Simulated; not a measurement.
# BiClO: experiment and calculation

**The experiment to reproduce.**

From a printed reference work, data compilation, for a bulk crystal of BiClO: lattice constant a 3.883 Å; lattice constant c 7.347 Å.

How close the calculation comes is told below.

Level of theory: DFT PBEsol, scalar-relativistic, plane waves, PAW.

Cutoff 420 eV; k points 6×6×4 on the computed 6-atom cell (Γ-centred); Gaussian smearing, width 0.02 eV; no spin polarisation.

Relaxed structure, symmetry kept:

```
Bi Cl O
1.0
     3.87960    0.00000    0.00000
     0.00000    3.87960    0.00000
     0.00000    0.00000    7.36904
Bi Cl O
2 2 2
Direct
  0.00000 0.50000 0.17122
  0.50000 0.00000 0.82878
  0.00000 0.50000 0.64972
  0.50000 0.00000 0.35028
  0.00000 0.00000 0.00000
  0.50000 0.50000 0.00000
```

```json
{
  "Space group": "P4/nmm (No. 129)",
  "Volume per atom": "18.49 Å³",
  "Formation energy from the elements' standard states (uncorrected)": "-1.342 eV/atom",
  "Kohn–Sham band gap": "2.51 eV, indirect from (0.000, 0.411, -0.500) to Z",
  "Löwdin character of the top 1 eV of the valence band": "Cl 3p 58 %, O 2p 33 %",
  "Löwdin character of the lowest 1 eV of the conduction band": "Bi 6p 72 %, O 2s 10 %, unprojected 4 %",
  "Electron masses at the edge by Cartesian direction of the standard setting (m_e; degenerate bands sorted by energy; no spin-orbit coupling)": "x: 0.29; y: 0.29; z: 0.59",
  "Hole masses at the edge by Cartesian direction of the standard setting (m_e; degenerate bands sorted by energy; no spin-orbit coupling)": "x: 0.58; y: 0.92; z: 8.2",
  "Electronic dielectric constant xx, yy, zz of the standard setting (independent particles)": "7.1, 7.1, 6.1",
  "Bader charges (e)": "Bi (2 in the cell) 1.83, Cl (2 in the cell) -0.66, O (2 in the cell) -1.17"
}
```

Spin-orbit coupling is left out, which matters for the bands of heavy elements.

Against the measured lattice constant a of BiClO, 3.883 Å (a printed reference work, data compilation), the calculated 3.880 Å is off by -0.1 %. Measured lattice constant c of BiClO: 7.347 Å (a printed reference work, data compilation). This calculation gives 7.369 Å (+0.3 %). The calculation is for 0 K without zero-point motion.

Time and hardware: 15 of the runs behind this (inputs of 2 to 6 atoms) took 0.98 s to 1.7 min of wall time each (median 24 s), on 1 to 4 threads of Arm Neoverse V2 or Intel Xeon Platinum 8488C (Sapphire Rapids), where recorded. Of these: PBEsol cell relaxation, 8.3 s on 4 threads; PBEsol fixed-volume relaxation (7 runs), 23 to 42 s each on one thread; PBEsol single point, 55 s on one thread. Launch command of the longest: `dft run input.yaml --threads 1 --pin off --max-ram 2560MiB --backend cpu --events-out ev --progress --plain --runs-dir out`. This isn't a like-for-like benchmark. Some hosts were shared, and the program was a development build.
